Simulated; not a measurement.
Crystal: Ta2C.

```xyz
3
Lattice="3.1059 0.0000 0.0000 -1.5530 2.6898 0.0000 0.0000 0.0000 4.9464" Properties=species:S:1:pos:R:3 pbc="T T T"
Ta    1.5530    0.8966    3.6999
Ta    0.0000    1.7932    1.2465
C     0.0000    0.0000    0.0000
```

Base run:

```yaml
Program: an electronic-structure code
Functional: r2SCAN
Potentials_or_basis: all-electron LAPW, scalar-relativistic
Cutoff: 316 eV (chosen from the basis error)
Basis_error_allowed: 0.002 eV/atom
k_mesh: 10 × 10 × 6
Occupations: fermi-dirac, width 0.05 eV
Spin: no spin polarisation
```

Its results: pressure 1.0 GPa.

Q: After a change of settings the same cell gave: pressure -3.2 GPa. Which change was it?
A. functional from r2SCAN to PBEsol; potentials or basis from all-electron LAPW, scalar-relativistic to all-electron LAPW, non-relativistic
B. functional from r2SCAN to LDA
C. functional from r2SCAN to PBEsol

A: C.

The runs don't all hold the same shells in valence.

Time and hardware: 6 timed runs behind this (inputs of 3 atoms) took 26 to 37 s of wall time each (median 33 s), on 2 threads of Arm Neoverse V2. The hosts were shared, and the program was a development build.
